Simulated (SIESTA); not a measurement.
The system is WO3.

```
CELL_PARAMETERS angstrom
3.80620 0.00000 0.00000
0.00000 3.80620 0.00000
0.00000 0.00000 3.80620
ATOMIC_POSITIONS crystal
W 0.00000 0.00000 0.00000
O 0.50000 0.00000 0.00000
O 0.00000 0.50000 0.00000
O 0.00000 0.00000 0.50000
```

The cell comes from a database or a generator and needn't be the stable form of this composition.

Base run:

```yaml
Program: SIESTA 5.4.2
Functional: LDA
Potentials_or_basis: PseudoDojo 0.4 standard (LDA files)
Basis: DZP (energy shift 0.003 Ry; two zetas on semicore shells)
Grid_cutoff: 800 Ry
Energy_shift: 0.003 Ry
k_mesh: 7 × 7 × 7
Occupations: fermi-dirac, width 0.05 eV
Spin: no spin polarisation
```

Its results: band gap on the k mesh 0.34 eV, indirect (least direct gap 1.18 eV); pressure 1.2 GPa.

**Question.** The run is repeated on the same cell with these changes: functional from LDA to PBEsol; potentials or basis from PseudoDojo 0.4 standard (LDA files) to PseudoDojo 0.4 standard (PBEsol files). What comes out?

**Answer.** Band gap on the k mesh 0.37 eV, indirect (least direct gap 1.19 eV); pressure 6.7 GPa.

Caveats: short orbitals over semicore shells can move pressures by several GPa; spin-orbit coupling is left out, which moves the levels of the heavy elements; the basis of atomic orbitals isn't converged, which shifts pressures, moduli and gaps.

A k mesh can miss the band edges.

Wall time of the runs with 4 atoms in the input: PBEsol band structure, 47 s; LDA band structure, 47 s. They ran on one thread of Arm Neoverse V2. Launch command of the longer: `siesta < WO3.fdf > WO3.out 2>&1`. This isn't a like-for-like benchmark. The hosts were shared with other jobs, which can slow a run.
